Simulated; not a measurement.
AlP: how the free axis answers a strain

AlP, P6_3mc, a = 3.888 Å, c = 6.381 Å. This isn't the usual stable structure of the compound. The program: PBE, PAW, 420 eV, Γ-centred 9×9×4 mesh on 4 atoms, Gaussian smearing 0.02 eV; no spin polarisation. Series: uniaxial strain along c, with a, b and atoms relaxed; x is the strain in per cent. y is the change of a in per cent of 3.888 Å.

| x (%) | y (%) |
| --- | --- |
| -4.5 | 0.98 |
| -3.0 | 0.64 |
| -1.5 | 0.32 |
| 0.0 | 0.00 |
| 1.5 | -0.29 |
| 3.0 | -0.55 |
| 4.5 | ? |

**Question.** Fit y = c1 x + c2 x² to the other rows, say what c1 measures, and predict the missing y.

**Answer.** Least squares on the rows shown. y = −0.1984 x + 0.004542 x². So −c1 = 0.198 is Poisson's ratio for this pair of axes. At x = 4.5 the fit asked for gives -0.80 %. The run gave -0.79 %, so the fit is 0.01 % too low, within twice the rms miss on the fitted rows (0.007 %).

Time and hardware: 14 of the runs behind this (inputs of 4 atoms) needed 4.2 to 26 s of wall time each (median 8.3 s), on one thread of Arm Neoverse V1 or Intel Xeon 6975P-C (Granite Rapids). The hosts were shared, so the times are rough. The program was a development build.
